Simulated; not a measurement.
Crystal: BiClO.

```
Bi Cl O
1.0
     3.88551    0.00000    0.00000
     0.00000    3.88551    0.00000
     0.00000    0.00000    7.34890
Bi Cl O
2 2 2
Direct
  0.00000 0.50000 0.67096
  0.50000 0.00000 0.32904
  0.50000 0.00000 0.85280
  0.00000 0.50000 0.14720
  0.50000 0.50000 0.50000
  0.00000 0.00000 0.50000
```

Base run:

```yaml
Program: an electronic-structure code
Functional: PBEsol
Potentials_or_basis: built-in PAW
Cutoff: 420 eV
Density_cutoff: 1680 eV
k_mesh: 6 × 6 × 4
Occupations: fixed
Spin: no spin polarisation
```

Its results: band gap on the k mesh 2.57 eV, indirect (least direct gap 2.92 eV); pressure -0.2 GPa; largest force 0.097 eV/Å.

Problem. The run is repeated on the same cell with these changes: functional from PBEsol to r2SCAN; cutoff from 420 eV to 500 eV; density cutoff from 1680 eV to 2000 eV; level from pbesol to r2scan. What comes out?

Solution. Band gap on the k mesh 3.09 eV, indirect (least direct gap 3.47 eV); pressure 1.3 GPa; largest force 0.039 eV/Å.

Caveats: spin-orbit coupling is left out, which as a rule narrows the gap of such compounds by several tenths of an eV; the PAW data sets come from PBE, with cores solved anew for the run's functional, which leaves a small shift of forces and pressure; the k mesh misses the band edges, so the gap on the mesh is wider than the one along the path (some runs).

Not every run made on this cell is shown here.

Wall times with 6 atoms in the input: PBEsol band structure, 3.7 s; r2SCAN band structure, 8.6 s. They ran on 2 threads of AMD EPYC 7R13 (Zen 3). Launch command: `dft run input.yaml --threads 2 --pin off --max-ram 29491MiB --backend cpu --events-out ev --progress --plain --runs-dir out`. The times give a sense of scale, and aren't a controlled comparison. The hosts were shared, and the program was a development build.
